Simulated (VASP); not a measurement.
Crystal: Cu3Pt.

```xyz
4
Lattice="3.7100 0.0000 0.0000 0.0000 3.7100 0.0000 0.0000 0.0000 3.7100" Properties=species:S:1:pos:R:3 pbc="T T T"
Pt    0.0000    0.0000    0.0000
Cu    1.8550    1.8550    0.0000
Cu    1.8550    0.0000    1.8550
Cu    0.0000    1.8550    1.8550
```

```yaml
Program: VASP 6.6.1
Task: relaxation of cell and atoms
Functional: LDA
Potentials_or_basis: VASP PAW LDA potentials, release 64 (Pt, Cu)
Cutoff: 600 eV
k_mesh: 6 × 6 × 6
Occupations: fermi-dirac, width 0.05 eV
Spin: no spin polarisation
```

At the start: pressure -11.7 GPa; volume 12.77 Å³/atom.

How do energy, volume and symmetry change on relaxing?

Over 6 steps the energy falls by 30.5 meV/atom and the volume is 11.98 Å³/atom (-6.1 %); space group Pm-3m (No. 221, to 0.05 Å).

The path:
| step | energy change (eV) | largest force (eV/Å) | pressure (GPa) | volume (Å³) |
| --- | --- | --- | --- | --- |
| 1 | 0.0000 | 0.0000 | -11.67 | 51.06 |
| 2 | 0.0707 | 0.0000 | 19.53 | 44.50 |
| 3 | -0.1221 | 0.0000 | -0.31 | 47.97 |
| 4 | -0.1221 | 0.0000 | 0.14 | 47.91 |
| 5 | -0.1221 | 0.0000 | -0.29 | 47.97 |
| 6 | -0.1221 | 0.0000 | 0.10 | 47.93 |

Final structure:
```
Pt Cu
1.0
     3.63244    0.00000    0.00000
     0.00000    3.63244    0.00000
     0.00000    0.00000    3.63244
Pt Cu
1 3
Direct
  0.00000 0.00000 0.00000
  0.50000 0.50000 0.00000
  0.50000 0.00000 0.50000
  0.00000 0.50000 0.50000
```

Run time: the LDA cell relaxation behind this (4 atoms in its input) took 64 s of wall time on 2 MPI ranks of Intel Xeon Platinum 8488C (Sapphire Rapids). The command was `mpirun -np 2 vasp_std > vasp.out`. The host was shared with other jobs.
